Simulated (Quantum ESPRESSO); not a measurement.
Crystal: CsCaF3.

```
Cs Ca F
1.0
     4.52053    0.00000    0.00000
     0.00000    4.52053    0.00000
     0.00000    0.00000    4.52053
Cs Ca F
1 1 3
Direct
  0.00000 0.00000 0.00000
  0.50000 0.50000 0.50000
  0.50000 0.50000 0.00000
  0.50000 0.00000 0.50000
  0.00000 0.50000 0.50000
```

The cell comes from a database or a generator and needn't be the stable form of this composition.

Base run:

- Program: Quantum ESPRESSO 7.5
- Functional: LDA
- Potentials or basis: GBRV 1.5 LDA
- Cutoff: 612 eV
- Density cutoff: 4898 eV
- k mesh: 6 × 6 × 6
- Occupations: fermi-dirac, width 0.05 eV
- Spin: no spin polarisation

Its results: band gap on the k mesh 6.81 eV, indirect (least direct gap 6.83 eV); pressure -4.2 GPa.

Problem. The run is repeated on the same cell with these changes: functional from LDA to PBE; potentials or basis from GBRV 1.5 LDA to SSSP 1.3 efficiency PBE; cutoff from 612 eV to 748 eV; density cutoff from 4898 eV to 5987 eV. What comes out?

Solution. Band gap on the k mesh 7.17 eV, indirect (least direct gap 7.20 eV); pressure 1.9 GPa.

Caveats: some levels on the path didn't converge; spin-orbit coupling is left out, which moves the levels of the heavy elements.

Wall time of the runs with 5 atoms in the input: LDA band structure, 82 s; PBE band structure, 1.9 min. They ran on 2 MPI ranks of Intel Xeon 6975P-C (Granite Rapids). Each time covers all that its run computed. The hosts were shared with other jobs, which can slow a run.
